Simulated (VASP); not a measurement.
# SiRu (Pm-3m) in VASP: phonons with PBEsol

Aim: the phonons of SiRu with PBEsol.

Program: VASP 6.6.1. These are calculated values, not measurements. Logs are shortened: lines on timing, memory, paths and dates and some standing lists are left out, and cuts for length are marked.

**1. The crystal as given**

It takes space group Pm-3m (No. 221, cubic). The conventional cell has a = 2.910 Å, b = 2.910 Å, c = 2.910 Å, α = 90.00°, β = 90.00°, γ = 90.00°. Around Si (site symmetry m-3m) lie 8 Ru at 2.52 Å. Ru (site symmetry m-3m) is surrounded by 8 Si at 2.52 Å.

The cell comes from a database or a generator and needn't be the stable form of this composition.

**2. Phonons, PBEsol**

The input, INCAR:

```
SYSTEM = SiRu
  PREC = Accurate
  ENCUT = 520
  EDIFF = 1E-8
  ISMEAR = -1
  SIGMA = 0.15
  LREAL = .FALSE.
  LASPH = .TRUE.
  NELM = 100
  ALGO = Fast
  ISIF = 2
  LWAVE = .FALSE.
  LCHARG = .TRUE.
  GGA = PS
  NBANDS = 16
  IBRION = 8
  NSW = 1
```

The input, KPOINTS:

```
regular mesh
0
G
  14 14 14
  0 0 0
```

The input, POSCAR:

```
SiRu
1.0
    2.9103721575      0.0000000000      0.0000000000
    0.0000000000      2.9103721575      0.0000000000
    0.0000000000      0.0000000000      2.9103721575
Si Ru
1 1
Direct
    0.5000000000      0.5000000000      0.5000000000
    0.0000000000      0.0000000000      0.0000000000
```

Potentials or basis: VASP PAW PBE potentials, release 64 (Si, Ru_pv).

Launch:

```sh
$ cat potpaw_PBE.64/Si/POTCAR potpaw_PBE.64/Ru_pv/POTCAR > POTCAR
$ mpirun -np 1 vasp_std > vasp.out
```

OUTCAR:

```text
SYSTEM = SiRu
   PREC = Accurate
   ENCUT = 520
   EDIFF = 1E-8
   ISMEAR = -1
   LREAL = .FALSE.
   LASPH = .TRUE.
   NELM = 100
   ISIF = 2
   GGA = PS
   IBRION = 8
   NSW = 1

 ion  position               nearest neighbor table
   1  0.500  0.500  0.500-   2 2.52   2 2.52   2 2.52   2 2.52   2 2.52   2 2.52   2 2.52   2 2.52

   2  0.000  0.000  0.000-   1 2.52   1 2.52   1 2.52   1 2.52   1 2.52   1 2.52   1 2.52   1 2.52

  LATTYP: Found a simple cubic cell.
 ALAT       =     2.9103721575

  Lattice vectors:

 A1 = (   2.9103721575,   0.0000000000,   0.0000000000)
 A2 = (   0.0000000000,   2.9103721575,   0.0000000000)
 A3 = (   0.0000000000,   0.0000000000,   2.9103721575)

Analysis of symmetry for initial positions (statically):
=====================================================================
 Subroutine PRICEL returns:
 Original cell was already a primitive cell.

 Routine SETGRP: Setting up the symmetry group for a
 simple cubic supercell.

 Subroutine GETGRP returns: Found 48 space group operations
 (whereof 48 operations were pure point group operations)
 out of a pool of 48 trial point group operations.

The static configuration has the point symmetry O_h .

Analysis of symmetry for dynamics (positions and initial velocities):
=====================================================================
 Subroutine PRICEL returns:
 Original cell was already a primitive cell.

 Routine SETGRP: Setting up the symmetry group for a
 simple cubic supercell.

 Subroutine GETGRP returns: Found 48 space group operations
 (whereof 48 operations were pure point group operations)
 out of a pool of 48 trial point group operations.

The dynamic configuration has the point symmetry O_h .

 Subroutine INISYM returns: Found 48 space group operations
 (whereof 48 operations are pure point group operations),
 and found     1 'primitive' translations

----------------------------------------------------------------------------------------

                                     Primitive cell

  volume of cell :      24.6516

  direct lattice vectors                    reciprocal lattice vectors
     2.910372157  0.000000000  0.000000000     0.343598669  0.000000000  0.000000000
     0.000000000  2.910372157  0.000000000     0.000000000  0.343598669  0.000000000
     0.000000000  0.000000000  2.910372157     0.000000000  0.000000000  0.343598669

  length of vectors
     2.910372157  2.910372157  2.910372157     0.343598669  0.343598669  0.343598669

  position of ions in fractional coordinates (direct lattice)
     0.500000000  0.500000000  0.500000000
     0.000000000  0.000000000  0.000000000

  ion indices of the primitive-cell ions
   primitive index   ion index
                 1           1
                 2           2

----------------------------------------------------------------------------------------

 KPOINTS: regular mesh

Automatic generation of k-mesh.
 Grid dimensions read from file:
 generate k-points for:   14   14   14

 Generating k-lattice:

  Cartesian coordinates                     Fractional coordinates (reciprocal lattice)
     0.024542762  0.000000000  0.000000000     0.071428571  0.000000000  0.000000000
     0.000000000  0.024542762  0.000000000     0.000000000  0.071428571  0.000000000
     0.000000000  0.000000000  0.024542762     0.000000000  0.000000000  0.071428571

  Length of vectors
     0.024542762  0.024542762  0.024542762

  Shift w.r.t. Gamma in fractional coordinates (k-lattice)
     0.000000000  0.000000000  0.000000000

 Subroutine IBZKPT returns following result:
 ===========================================

 Found    120 irreducible k-points:

 Following reciprocal coordinates:
            Coordinates               Weight
  0.000000  0.000000  0.000000      1.000000
  0.071429  0.000000  0.000000      6.000000
  0.142857  0.000000  0.000000      6.000000
  0.214286  0.000000  0.000000      6.000000
  0.285714  0.000000  0.000000      6.000000
  0.357143  0.000000  0.000000      6.000000
[... 16 lines left out ...]
  0.285714  0.214286  0.000000     24.000000
  0.357143  0.214286  0.000000     24.000000
 [... further k-points ...]
   k-points           NKPTS =    120   k-points in BZ     NKDIM =    120   number of bands    NBANDS=     16
   number of dos      NEDOS =    301   number of ions     NIONS =      2
   total plane-waves  NPLWV =  13824
   dimension x,y,z NGX =    24 NGY =   24 NGZ =   24
   dimension x,y,z NGXF=    48 NGYF=   48 NGZF=   48
   ions per type =               1   1
   NGX,Y,Z   is equivalent  to a cutoff of  13.71, 13.71, 13.71 a.u.
   NGXF,Y,Z  is equivalent  to a cutoff of  27.42, 27.42, 27.42 a.u.
 SYSTEM =  SiRu
   PREC   = accura    normal or accurate (medium, high low for compatibility)
   ISTART =      0    job   : 0-new  1-cont  2-samecut
   ICHARG =      2    charge: 1-file 2-atom 10-const
   ISPIN  =      1    spin polarized calculation?
   LNONCOLLINEAR =      F non collinear calculations
   LSORBIT =      F    spin-orbit coupling
   LASPH  =      T    aspherical Exc in radial PAW
   ENCUT  =  520.0 eV  38.22 Ry    6.18 a.u.   5.41  5.41  5.41*2*pi/ulx,y,z
   NELM   =    100;   NELMIN=  2; NELMDL= -5     # of ELM steps
   EDIFF  = 0.1E-07   stopping-criterion for ELM
   LREAL  =      F    real-space projection
   EDIFFG = 0.1E-06   stopping-criterion for IOM
   NSW    =      1    number of steps for IOM
   IBRION =      8    ionic relax: 0-MD 1-quasi-New 2-CG
   NFREE  =      0    steps in history (QN), initial steepest desc. (CG)
   ISIF   =      2    stress and relaxation
   ISYM   =      2    0-nonsym 1-usesym 2-fastsym
   POTIM  = 0.5000    time-step for ionic-motion
   TEBEG  =    0.0;   TEEND  =   0.0 temperature during run
   PSTRESS=    0.0 pullay stress
   NELECT =      18.0000    total number of electrons
   NUPDOWN=      -1.0000    fix difference up-down
   EMIN   =  10.00;   EMAX   =-10.00  energy-range for DOS
   EFERMI =   0.00;   METHOD = LEGACY
   ISMEAR =    -1;   SIGMA  =   0.15  broadening in eV -4-tet -1-fermi 0-gaus
   EFERMI_NEDOS =   21; number of points for ismear=-14 and -15
   IALGO  =     68    algorithm
   IMIX   =      4    mixing-type and parameters
     AMIX     =   0.40;   BMIX     =  1.00
     AMIX_MAG =   1.60;   BMIX_MAG =  1.00
  volume/ion in A,a.u.               =      12.33        83.18
  Fermi-wavevector in a.u.,A,eV,Ry     =   1.474180  2.785796 29.568266  2.173206
  Thomas-Fermi vector in A             =   2.588983
   LORBIT       =      0    0 simple, 1 ext, 2 COOP (PROOUT), +10 PAW based schemes
   GGA     = PS    functional components
   LHFCALC =     F    Hartree Fock is set to
   AEXX    =    0.0000 exact exchange contribution
   IVDW    =     0    specifies the selected vdW correction
   LEPSILON=     F    determine dielectric tensor
   LRPA    =     F    only Hartree local field effects (RPA)
 non-spin polarized calculation
 RMM-DIIS sequential band-by-band and
  energy-cutoff  :      520.00
  volume of cell :       24.65
 maximum number of plane-waves:       691
 NGX is ok and might be reduce to    24
   NGX = 11   NGY = 11   NGZ = 11

--------------------------------------- Ionic step        1  -------------------------------------------

 number of electron      18.0000002 magnetization

 Free energy of the ion-electron system (eV)
  ---------------------------------------------------
  ext. energy  EPLUGINS =         0.00000000
  ---------------------------------------------------
  free energy    TOTEN  =       -17.36003834 eV

  energy without entropy =      -17.33483925  energy(sigma->0) =      -17.34743879

 E-fermi :  13.5405     XC(G=0): -13.3851

 val. band max:       13.5134969334   @ k =   0.5000   0.3571   0.2857
 cond. band min:      13.5960249726   @ k =   0.5000   0.5000   0.4286
 fundamental gap:      0.0825280391
 Fermi energy:        13.5405094923

 k-point     1 :       0.0000    0.0000    0.0000
  band No.  band energies     occupation
      1     -29.3717      2.00000
      2     -29.3717      2.00000
      3     -29.3717      2.00000
      4       0.1732      2.00000
      5       8.2253      2.00000
      6       8.2253      2.00000
[... 433 lines left out ...]
      3     -29.3406      2.00000
      4       3.0394      2.00000
      5       7.0480      2.00000
      6       9.0491      2.00000
[... 8 lines left out ...]
     15      25.6723      0.00000
     16      26.6148      0.00000

 [... further k-points ...]

------------------------ aborting loop because EDIFF is reached ----------------------------------------

  FORCE on cell =-STRESS in cart. coord.  units (eV):
  Direction    XX          YY          ZZ          XY          YZ          ZX
  --------------------------------------------------------------------------------------
  -------------------------------------------------------------------------------------
  Total        0.0325313      0.0325313      0.0325313      0.0000000     -0.0000000      0.0000000
  in kB        2.1143022      2.1143022      2.1143022      0.0000000     -0.0000000      0.0000000
  external PRESSURE =       2.1143022 kB  Pullay stress =       0.0000000 kB

 VOLUME and BASIS-vectors are now :
 -----------------------------------------------------------------------------
  energy-cutoff  :      520.00
  volume of cell :       24.65
      direct lattice vectors                 reciprocal lattice vectors
     2.910372157  0.000000000  0.000000000     0.343598669  0.000000000  0.000000000
     0.000000000  2.910372157  0.000000000     0.000000000  0.343598669  0.000000000
     0.000000000  0.000000000  2.910372157     0.000000000  0.000000000  0.343598669

 POSITION                                       TOTAL-FORCE (eV/Angst)
 -----------------------------------------------------------------------------------
      1.45519      1.45519      1.45519         0.000000      0.000000      0.000000
      0.00000      0.00000      0.00000         0.000000      0.000000      0.000000
 -----------------------------------------------------------------------------------
    total drift:                                0.000000      0.000000      0.000000

  FREE ENERGIE OF THE ION-ELECTRON SYSTEM (eV)
  ---------------------------------------------------
  free  energy   TOTEN  =       -17.3600383389 eV

  energy  without entropy=      -17.3348392465  energy(sigma->0) =      -17.34743879

[... ionic steps 2 to 3 ...]

--------------------------------------- Ionic step        4  -------------------------------------------

------------------------ aborting loop because EDIFF is reached ----------------------------------------

[... ionic steps 5 to 6 ...]

--------------------------------------- Ionic step        7  -------------------------------------------

 Free energy of the ion-electron system (eV)
  ---------------------------------------------------
  ---------------------------------------------------
  free energy    TOTEN  =        -0.65012750 eV

  energy without entropy =       -0.65012749

------------------------ aborting loop because EDIFF is reached ----------------------------------------

 INTERNAL STRAIN TENSOR  FOR ION    2  DIRECTION 1   (eV/Angst):
 -----------------------------------------------------------------------------
     0.03294  0.00000 -0.00000
     0.00000 -0.01597 -0.00000
    -0.00000 -0.00000 -0.01597

 INTERNAL STRAIN TENSOR FOR ION    2 for displacements in x,y,z  (eV/Angst):
          X           Y           Z          XY          YZ          ZX
  --------------------------------------------------------------------------------
  x     0.00000     0.00000     0.00000     0.00000     0.00000     0.00000
  y     0.00000     0.00000     0.00000     0.00000     0.00000     0.00000
  z     0.00000     0.00000     0.00000     0.00000     0.00000     0.00000

 SECOND DERIVATIVES (NOT SYMMETRIZED)
 ------------------------------------
               1X          1Y          1Z          2X          2Y          2Z
  1X    -4.857528   -0.000000    0.000000    4.857528    0.000000    0.000000
  1Y    -0.000000   -4.857528   -0.000000    0.000000    4.857528    0.000000
  1Z     0.000000    0.000000   -4.857528   -0.000000   -0.000000    4.857528
  2X     4.849233   -0.000000   -0.000000   -4.849233    0.000000    0.000000
  2Y    -0.000000    4.849233   -0.000000    0.000000   -4.849233    0.000000
  2Z    -0.000000    0.000000    4.849233    0.000000   -0.000000   -4.849233

 Eigenvectors and eigenvalues of the dynamical matrix
 ----------------------------------------------------

   1 f  =    7.348269 THz    46.170534 2PiTHz  245.111861 cm-1    30.389984 meV
             X         Y         Z           dx          dy          dz
      1.455186  1.455186  1.455186     0.884782   -0.000000    0.000000
      0.000000  0.000000  0.000000    -0.466006    0.000000    0.000000
[... 21 lines left out ...]
   6 f/i=    0.002589 THz     0.016268 2PiTHz    0.086366 cm-1     0.010708 meV
             X         Y         Z           dx          dy          dz
      1.455186  1.455186  1.455186     0.000000   -0.000000   -0.466006
      0.000000  0.000000  0.000000    -0.000000    0.000000   -0.884782

--------------------------------------------------------------------------------------------------------

 ELASTIC MODULI CONTR FROM IONIC RELAXATION (kBar)
 Direction    XX          YY          ZZ          XY          YZ          ZX
 --------------------------------------------------------------------------------
 XX           0.0000      0.0000      0.0000      0.0000      0.0000      0.0000
 YY           0.0000      0.0000      0.0000      0.0000      0.0000      0.0000
 ZZ           0.0000      0.0000      0.0000      0.0000      0.0000      0.0000
 XY           0.0000      0.0000      0.0000      0.0000      0.0000      0.0000
 YZ           0.0000      0.0000      0.0000      0.0000      0.0000      0.0000
 ZX           0.0000      0.0000      0.0000      0.0000      0.0000      0.0000
 --------------------------------------------------------------------------------
```

It took 3.4 min on 1 thread of Intel Xeon Platinum 8488C (Sapphire Rapids), shared host; peak memory 0.38 GiB.

Results:

- Highest phonon frequency at Γ, LO-TO splitting left out: 245 cm⁻¹

Phonon frequencies in cm⁻¹ (negative: imaginary):
| q point | frequencies |
| --- | --- |
| (0.000, 0.000, 0.000) | 0 0 0 245 245 245 |

Caveat: the PAW data sets were made with another functional, which shifts forces and pressure a little.
